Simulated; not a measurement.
Runs of the program on H. Symmetry: P4/mmm, No. 123, tetragonal system. Conventional cell: a = 2.650 Å, b = 2.650 Å, c = 0.980 Å, α = 90.00°, β = 90.00°, γ = 90.00°. H (site symmetry 4/mmm) is surrounded by 2 H at 0.98 Å.

| level | pressure (GPa) | relaxed volume (Å³/atom) |
| --- | --- | --- |
| PBEsol+D3(BJ) | 0.0 | 7.74 |
| PBEsol | 0.0 | (a) |
| PBEsol+D4 | 0.0 | 7.83 |
| PBEsol+D3(BJ)-ATM | 0.0 | 8.06 |

Alike in all rows: task relaxation of cell and atoms; potentials or basis built-in PAW; no spin polarisation; cell relaxed; k mesh 10 × 10 × 26; cutoff (eV) 420; smearing fermi-dirac 0.05 eV.

Estimate the missing entries.

(a) 10.26.

Caveats: the plane-wave basis is chosen anew once the cell has moved, so the energies of steps on either side of that aren't comparable; the volume moved by over 15 % (some runs).

Run times: 4 timed runs behind this needed 5.7 to 9.7 s of wall time each, on 2 threads of Intel Xeon Platinum 8488C (Sapphire Rapids). The hosts were shared with other jobs. The program was a development build.
